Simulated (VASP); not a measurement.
HfGeTe:

```
Hf Te Ge
1.0
     3.87000    0.00000    0.00000
     0.00000    3.87000    0.00000
     0.00000    0.00000    8.50000
Hf Te Ge
2 2 2
Direct
  0.50000 0.00000 0.75900
  0.00000 0.50000 0.24100
  0.50000 0.00000 0.38000
  0.00000 0.50000 0.62000
  0.50000 0.50000 0.00000
  0.00000 0.00000 0.00000
```

```yaml
Program: VASP 6.6.1
Task: single point
Functional: PBE
Potentials_or_basis: VASP PAW PBE potentials, release 64 (Hf_pv, Te, Ge_d)
Cutoff: 900 eV
k_mesh: 10 × 10 × 5
Occupations: gaussian, width 0.05 eV
Spin: no spin polarisation
```

On this cell: pressure 2.2 GPa; largest force 0.699 eV/Å; band gap on the k mesh none (metal or under the smearing width).

The same run follows on a disturbed copy (grid = ENCUT=900 k=10x10x5 ISMEAR=0 SIGMA=0.05 PREC=Accurate EDIFF=1e-08 LREAL=False ADDGRID=False LASPH=True; atoms moved at random, drawn with an rms of 0.1 Å):

```xyz
6
Lattice="3.8700 0.0000 0.0000 0.0000 3.8700 0.0000 0.0000 0.0000 8.5000" Properties=species:S:1:pos:R:3 pbc="T T T"
Hf    1.9346   -0.1821    6.3905
Hf    0.0099    1.9318    1.9654
Te    1.9948    0.0872    3.1487
Te   -0.0147    2.0203    5.2022
Ge    1.8229    2.0304   -0.0494
Ge    0.1186    0.0506    0.0937
```

Problem. What does the disturbed cell give?

Solution. The energy (extrapolated to zero smearing) moves by +95.0 meV/atom; pressure 4.7 GPa; largest force 2.161 eV/Å; band gap on the k mesh none (metal or under the smearing width).

Forces in eV/Å, atoms in the order of the input:
```
Hf   0.098  2.145 -0.242
Hf  -0.108  0.575  1.690
Te  -0.450 -0.483  0.008
Te   0.242 -1.283  0.089
Ge   1.003 -0.796  0.062
Ge  -0.785 -0.157 -1.607
```

Stress tensor (GPa, compression positive):
```
 3.26 -0.19 -1.44
-0.19  4.96 -0.34
-1.44 -0.34  5.93
```

Cost: of two timed runs behind this (PBE single point; inputs of 6 atoms), the shorter needed 7 min of wall time and the longer 29 min, on one MPI rank of Intel Xeon 6975P-C (Granite Rapids). Launch command: `mpirun -np 1 vasp_std > vasp.out`. The hosts were shared with other jobs, which can slow a run.
